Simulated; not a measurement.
PbO (Litharge):

```xyz
4
Lattice="3.9900 0.0000 0.0000 0.0000 3.9900 0.0000 0.0000 0.0000 5.0100" Properties=species:S:1:pos:R:3 pbc="T T T"
Pb    1.9950    0.0000    3.8076
Pb    0.0000    1.9950    1.2024
O     1.9950    1.9950    0.0000
O     0.0000    0.0000    0.0000
```

Base run:

* Program: an electronic-structure code
* Functional: HSE06 form with a typed share of exact exchange
* Potentials or basis: built-in PAW
* Cutoff: 420 eV (not typed: the program's choice for these potentials)
* k mesh: 4 × 4 × 3
* Occupations: fermi-dirac, width 0.05 eV
* Spin: no spin polarisation

Its results: band gap on the k mesh 1.97 eV, indirect (least direct gap 3.47 eV); pressure -1.6 GPa; largest force 0.770 eV/Å.

**Question.** The run is repeated on the same cell with these changes: share of exact exchange from 0.3 to 0.5. What comes out?

**Answer.** Band gap on the k mesh 2.56 eV, indirect (least direct gap 4.28 eV); pressure -4.5 GPa; largest force 1.230 eV/Å.

Caveats: odd divisions of the mesh miss points on the zone boundary, where band edges often lie, so the gap on the mesh can be too wide; spin-orbit coupling is left out, which as a rule narrows the gap of such compounds by several tenths of an eV; the PAW data sets come from PBE, with cores solved anew for the run's functional, which leaves a small shift of forces and pressure; the thresholds are loose for stress; forces of over 1 eV/Å show positions far from the minimum, so gaps and moduli don't describe the material at rest (some runs).

A k mesh can miss the band edges.

Time and hardware: of two timed runs behind this (inputs of 4 atoms), the shorter took 18 s of wall time and the longer 21 s, on 2 threads of Intel Xeon 6975P-C (Granite Rapids). Launch command: `dft run input.yaml --threads 2 --pin off --max-ram 5632MiB --backend cpu --events-out ev --progress --plain --runs-dir out`. The hosts were shared with other jobs. The program was a development build.
